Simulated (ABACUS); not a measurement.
SiC (Moissanite 3C), 2 atoms in the cell. It takes space group F-43m (No. 216, cubic). The conventional cell has a = 4.358 Å, b = 4.358 Å, c = 4.358 Å, α = 90.00°, β = 90.00°, γ = 90.00°. Si (site symmetry -43m) is surrounded by 4 C at 1.89 Å. C (site symmetry -43m) is surrounded by 4 Si at 1.89 Å. 

```yaml
Program: ABACUS 3.10.1
Task: relaxation of cell and atoms
Functional: LDA-PW92
Potentials_or_basis: PseudoDojo NC SR 0.4.1 LDA stringent
Cutoff: 1116 eV
Density_cutoff: 4463 eV
Basis: plane waves
k_mesh: 8 × 8 × 8
Occupations: fermi-dirac, width 0.05 eV
Spin: no spin polarisation
Max_steps_of_the_relaxation: 60
Force_threshold: 0.005 eV/Å
Optimiser: cg
Stress_threshold: 0.2 kbar
Radial_cutoff_of_the_potentials_pseudo_rcut: 10 bohr
SCF_threshold_on_the_density: 1e-08
Max_SCF_steps: 100
Eigensolver: dav
Mixing: broyden
Mixing_share: 0.7
Symmetry_key: 1
Bands: 8
```

Potentials or basis: PseudoDojo NC SR 0.4.1 LDA stringent, plane waves.

Run with:

```sh
$ OMP_NUM_THREADS=1 mpirun -np 4 abacus > log
```

Hardware: 4 MPI ranks on AMD EPYC 9R45 96-Core Processor (Zen 5) (shared host).

Task: Estimate the wall time of this run.

Result: Wall time 4.1 s on 4 MPI ranks on AMD EPYC 9R45 96-Core Processor (Zen 5), on a shared host, peak memory 0.36 GiB a rank. Counts: scf iterations 22, k points 29, bands 8, ion steps 4, ranks 4.
